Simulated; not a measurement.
# YSe: strain and displacement

```yaml
crystal:
  lattice:
    - [0.00000, 2.87838, 2.87838]
    - [2.87838, 0.00000, 2.87838]
    - [2.87838, 2.87838, 0.00000]
  atoms:
    - { symbol: Y, position: [0.50000, 0.50000, 0.50000] }
    - { symbol: Se, position: [0.00000, 0.00000, 0.00000] }
```

Atoms are numbered in the order listed.

The cell is the one relaxed in the Materials Project (mp-2637), not relaxed further here; entries there can be hypothetical.

Spin polarisation is left out, and whether a magnetic state lies lower isn't shown here.

Level of theory: DFT, PBE, all-electron PAW with datasets made for the crystal, scalar-relativistic.

The runs use a Γ-centred 11×11×11 k mesh, Fermi–Dirac smearing of 0.03 eV, cutoff 220 eV (chosen by the program for this cell), no spin polarisation.

The unchanged cell is at 0.56 GPa, so energy changes include a term −P ΔV where the volume moves.

In a metal, stresses and small energies carry noise from the k mesh.

x, y and z are the Cartesian axes of the cell as listed; fractional coordinates follow a strain, and an engineering shear is twice the off-diagonal strain component.

(1) One change gave: energy change +2 meV/atom; stress change (xx, yy, zz, yz, xz, xy) -0.79, -0.79, 1.72, 0.00, 0.00, 0.00 GPa, compression positive. Which change was it?
A. z strained by -1 % at fixed volume
B. atom 2 (Se) moved by (0.1155, 0.1155, 0.1155) Å
C. x and y strained by -3 %, z held

## Answers

(1) A. For x and y strained by -3 %, z held: energy change +38 meV/atom; stress change (xx, yy, zz, yz, xz, xy) 8.07, 8.07, 1.44, 0.00, 0.00, 0.00 GPa, compression positive. For atom 2 (Se) moved by (0.1155, 0.1155, 0.1155) Å: energy change +62 meV/atom; stress change (xx, yy, zz, yz, xz, xy) 1.35, 1.35, 1.35, -0.41, -0.41, -0.41 GPa, compression positive; change of the force on Se2 (-0.708, -0.708, -0.708) eV/Å.

Cost: 4 timed runs behind this (inputs of 2 atoms) took 6.8 to 18 s of wall time each, on one thread (processor not recorded). The program was a development build.
